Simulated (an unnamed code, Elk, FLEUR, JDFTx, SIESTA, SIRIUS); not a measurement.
## One calculation of Mo, 6 ways

```
Mo
1.0
    -1.58381    1.58381    1.58381
     1.58381   -1.58381    1.58381
     1.58381    1.58381   -1.58381
Mo
1
Cartesian
  0.0000 0.0000 0.0000
```

Alike in all runs: task equation of state; functional LDA; k mesh 12 × 12 × 12; occupations fermi-dirac, width 0.05 eV; no spin polarisation; no spin-orbit coupling. LDA stands for any of its common fits.

| program and potentials | plane-wave cutoff (eV) | notes | equilibrium volume (Å³/atom) | bulk modulus (GPa) |
| --- | --- | --- | --- | --- |
| JDFTx, PseudoDojo-SR-LDA-0.4.1-standard | 1088 | - | 15.09 | 296.1 |
| SIESTA, files PseudoDojo sr-lda-0.4.1-standard, DZP (energy shift 0.003 Ry; two zetas on semicore shells) | - | atomic basis | 15.26 | 297.6 |
| unnamed code, all-electron LAPW, scalar-relativistic | - | - | 15.06 | 296.5 |
| SIRIUS, all-electron FP-LAPW, apw+lo standard | - | - | 15.05 | 294.5 |
| FLEUR, all-electron, FLAPW | - | - | 15.05 | 296.4 |
| Elk, all-electron APW+lo, large basis | - | - | 15.07 | 296.9 |

The equilibrium volume spans 15.05 (SIRIUS, all-electron FP-LAPW, apw+lo standard) to 15.26 Å³/atom (SIESTA, files PseudoDojo sr-lda-0.4.1-standard, DZP (energy shift 0.003 Ry; two zetas on semicore shells)), with all-electron results at 15.05 to 15.07. The bulk modulus spans 294.5 (SIRIUS, all-electron FP-LAPW, apw+lo standard) to 297.6 GPa (SIESTA, files PseudoDojo sr-lda-0.4.1-standard, DZP (energy shift 0.003 Ry; two zetas on semicore shells)), with all-electron results at 294.5 to 296.9. Rows in atomic bases carry the error of their basis and grid, which can be large. For a metal such a mesh isn't converged, which the comparison doesn't need.

Differences between rows come from potentials, basis sets and numerical settings, since the functional is the same but for its coding. Runs on potential files found faulty are left out.

Wall times, where recorded: LDA equation of state in the unnamed code, 34 s on one thread. Each time covers all that its run computed. The hosts were shared with other jobs. The unnamed code was a development build.
